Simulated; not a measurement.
**NbP$_{2}$ (C2/m), an elastic constant from a strain scan**

All numbers below come from DFT PBE, scalar-relativistic, plane waves, PAW. Settings: plane waves to 420 eV, k-mesh 16×16×8 (Γ-centred), Gaussian smearing 0.15 eV. No spin polarisation. Energies are free energies at this smearing, counted from the undisturbed cell; pressure is positive in compression.

Zero of the scan (relaxed at this level; it needn't be the usual structure):

```
Nb P
1.0
     4.44542   -1.64168    0.00625
     4.44542    1.64168    0.00625
    -3.67410    0.00000    6.61512
Nb P
2 4
Direct
  0.84041 0.84041 0.79964
  0.15959 0.15959 0.20036
  0.59688 0.59688 0.89980
  0.40312 0.40312 0.10020
  0.13391 0.13391 0.52597
  0.86609 0.86609 0.47403
```

The cell is strained by ε times the Voigt pattern (1, 0, 0, 0, 0, 0) (xx, yy, zz, yz, xz, xy; engineering shear) with fractional coordinates fixed. The cell holds 6 atoms in V0 = 96.63 Å³. The stress column is τ = (1/V0) dE/dε, got from the stress tensor σ (compression positive) at each point as −det(1 + εP) σ : P(1 + εP)⁻¹, with P the pattern as a tensor.

| ε | ΔE (meV/atom) | τ (GPa) |
| --- | --- | --- |
| -0.0200 | 8.093 | -8.250 |
| -0.0150 | 4.498 | -6.071 |
| -0.0100 | 1.978 | -3.972 |
| 0.0000 | 0.000 | -0.017 |
| 0.0050 | 0.462 | 1.842 |
| 0.0150 | 4.093 | 5.334 |
| 0.0200 | ? | ? |

Q: Which combination of elastic constants does this scan measure, and how large is it?

A: For small ε, τ = τ0 + Kε with K = pᵀCp, which for this pattern is C11 in the Cartesian frame shown. The parabola through τ at ε = -0.0100, 0 and 0.0050 has slope K = 380 GPa at zero. The energies per cell, E = NΔE, of the same two points give K = 2[E(ε₊)/ε₊ − E(ε₋)/ε₋]/[(ε₊ − ε₋)V0] = 385 GPa, in agreement. These are clamped-ion values.

Q: Predict the withheld row at ε = 0.0200 from the harmonic law, and compare.

A: ΔE = V0(τ0 ε + Kε²/2)/N = 7.600 meV/atom and τ = 7.58 GPa. The calculation gives 7.189 meV/atom and 6.97 GPa: the energy lies 5 % below the harmonic value, as bonds soften when stretched.

Forces appear on the atoms along this scan, and letting them relax would lower the energy and soften the response. In a metal these slopes depend on the k mesh and the smearing.

Cost: 7 runs of about 4 core-minutes in all, on Intel Xeon 6975P-C (Granite Rapids) (shared hosts).